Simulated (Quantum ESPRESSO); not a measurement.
**PrBi under changes of volume**

One of the cells (33.511 Å³/atom); the others are scaled copies at fixed shape and fractional positions:

```
CELL_PARAMETERS angstrom
0.00000 3.22400 3.22400
3.22400 0.00000 3.22400
3.22400 3.22400 0.00000
ATOMIC_POSITIONS crystal
Bi 0.50000 0.50000 0.50000
Pr 0.00000 0.00000 0.00000
```

* Program: Quantum ESPRESSO 7.5
* Functional: rev-vdW-DF2
* Potentials or basis: SSSP 1.3 efficiency PBE
* Cutoff: 748 eV
* Density cutoff: 5987 eV
* k mesh: 4 × 4 × 4
* Occupations: fermi-dirac, width 0.05 eV
* Spin: collinear spin, ferromagnetic start
* Starting moments: [0.0, 2.0] μB

```tsv
volume (Å³/atom)	energy over the lowest point (meV/atom)	pressure (GPa)	moment (μB per cell)
31.500	25.82	4.0	2.00
32.170	12.39	2.7	2.01
32.841	4.08	1.6	2.02
33.511	?	?	?
34.181	0.00	-0.3	2.06
34.851	3.35	-1.1	2.07
35.521	9.94	-1.9	2.08
```

Problem. What does the run at 33.511 Å³/atom give?

Solution. Energy over the lowest point 0.08 meV/atom; pressure 0.6 GPa; moment 2.04 μB per cell.

Worked out: A Birch-Murnaghan fit of order 3 (a polynomial in V^(-2/3)) to the other rows has its minimum at 33.86 Å³/atom with B0 = V·E''(V) = 45 GPa and B' = 4.9. It gives 0.05 meV/atom at 33.511 Å³/atom, against the run's 0.08, and -dE/dV = 0.5 GPa, against 0.6. A straight line through the other rows of the moment, of slope 0.0213 μB per Å³/atom, gives 2.04 μB, against the run's 2.04.

Energies are extrapolated to zero smearing.

Caveats: all runs use coarse meshes; the potentials were made for another functional, which shifts forces and pressure; the magnetic or orbital state may not be the lowest; without U or exact exchange the f levels are misplaced, which can close gaps and shift moments and volumes.

Cost: 7 timed runs behind this (rev-vdW-DF2 single point; inputs of 2 atoms) needed 3.1 to 4.1 min of wall time each (median 3.5 min), on one thread of Arm Neoverse V1. Launch command: `OMP_NUM_THREADS=1 pw.x -in pw.in > pw.out`. The hosts were shared with other jobs, which can slow a run.
